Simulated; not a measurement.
How the vibrations of SiNi change with volume

All numbers below come from DFT PBE, scalar-relativistic, plane waves, PAW. Cutoff 420 eV, 14×12×10 k-points (Γ-centred), Fermi-Dirac smearing of 0.15 eV. No spin polarisation. Phonons by linear response, acoustic sum rule imposed.

Relaxed structure:
```
CELL_PARAMETERS angstrom
3.04305 0.00000 0.00000
0.00000 3.26993 0.00000
0.00000 0.00000 4.71339
ATOMIC_POSITIONS crystal
Si 0.50000 0.50000 0.84317
Si 0.00000 0.00000 0.15683
Ni 0.50000 0.50000 0.34211
Ni 0.00000 0.00000 0.65789
```

In a metal, frequencies depend on the k mesh and the smearing, soft modes most. Spin polarisation was left out, and a magnetic state may lie lower.

Cells at 0.98 and 1.02 times the equilibrium volume were relaxed in shape and atoms as far as symmetry leaves them free; γ = −d ln ν / d ln V, modes matched by rank.

Question: Give the optical frequencies at Γ (cm⁻¹) at the three volumes and the mode Grüneisen parameters.

Answer:
| 0.98 V | V | 1.02 V | γ | degeneracy |
| --- | --- | --- | --- | --- |
| 179 | 174 | 169 | 1.41 | 1 |
| 193 | 186 | 179 | 1.94 | 1 |
| 249 | 240 | 230 | 1.94 | 1 |
| 250 | 242 | 235 | 1.48 | 1 |
| 269 | 256 | 243 | 2.54 | 1 |
| 281 | 270 | 259 | 2.00 | 1 |
| 324 | 306 | 289 | 2.90 | 1 |
| 377 | 368 | 359 | 1.24 | 1 |
| 410 | 400 | 390 | 1.29 | 1 |

Question: What pressures hold the two strained cells, and what bulk modulus follows?

Answer: 3.46 GPa at 0.98 V and -3.11 GPa at 1.02 V, so B = −dP/d ln V ≈ 164 GPa.

This form isn't the usual stable structure of the compound.

Wall-clock times, where recorded: PBE cell relaxation (4 atoms), 73 s; PBE fixed-volume relaxation (2 runs, 4 atoms), 72 to 79 s each; PBE phonon run (3 runs), 2.2 to 2.3 min each. They ran on 2 threads of Arm Neoverse V1. Launch command: `dft run input.yaml --threads 2 --pin off --max-ram 7168MiB --backend cpu --events-out ev --progress --plain --runs-dir out`. This isn't a like-for-like benchmark. The hosts were shared with other jobs. The program was a development build.
